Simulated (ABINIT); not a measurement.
In2Au:

```xyz
3
Lattice="0.0000 3.2510 3.2510 3.2510 0.0000 3.2510 3.2510 3.2510 0.0000" Properties=species:S:1:pos:R:3 pbc="T T T"
Au    0.0000    0.0000    0.0000
In    4.8765    4.8765    4.8765
In    1.6255    1.6255    1.6255
```

Base run:

| Quantity | Value |
| --- | --- |
| Program | ABINIT 10.8.3 (patched build) |
| Functional | PW91 |
| Potentials or basis | JTH PAW PBE v2.0 |
| Cutoff | 599 eV |
| k mesh | 7 × 7 × 7 |
| Occupations | fermi-dirac, width 0.05 eV |
| Spin | no spin polarisation |

Its results: band gap on the k mesh none (metal or under the smearing width); pressure 6.0 GPa.

Problem. The run is repeated on the same cell with these changes: functional from PW91 to PBEsol. What comes out?

Solution. Band gap on the k mesh none (metal or under the smearing width); pressure 1.4 GPa.

PBEsol binds more tightly than PW91, so the same cell stands under less pressure.

Caveats: the PAW data sets were made with another functional, which shifts forces and pressure a little; spin-orbit coupling is left out, which moves the levels of the heavy elements.

Wall-clock times with 3 atoms in the input: PBEsol band structure, 6.5 min; PW91 band structure, 8.5 min. They ran on one thread of Arm Neoverse V1. Launch command: `abinit run.abi > log 2>&1`. This isn't a like-for-like benchmark. The hosts were shared with other jobs, which can slow a run.
